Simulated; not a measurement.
The calculation used DFT PBEsol, scalar-relativistic, plane waves, PAW.

Plane waves to 420 eV, a k mesh through Γ of 9×9×9 on the computed 4-atom cell and Gaussian smearing (0.02 eV); no spin polarisation.

Structure with the computed forces (eV/Å) in the last three columns:

```xyz
4
Lattice="1.8666 1.0777 6.0752 -1.8666 1.0777 6.0752 0.0000 -2.1554 6.0752" Properties=species:S:1:pos:R:3:forces:R:3 pbc="T T T" pressure_GPa=5.85
Sr    0.0000    0.0000   13.9561    0.0000    0.0000   -1.6140
Sr    0.0000    0.0000    4.2695    0.0000    0.0000    1.6140
H     0.0000    0.0000    0.0000    0.0000    0.0000    0.0000
N     0.0000    0.0000    9.1128    0.0000    0.0000    0.0000
```

Stress tensor (GPa, compression positive):

```
4.90 0.00 0.00
0.00 4.90 0.00
0.00 0.00 7.75
```

Run time: the PBEsol single point behind this (4 atoms in its input) took 16 s on one thread (processor not recorded). The program was a development build.
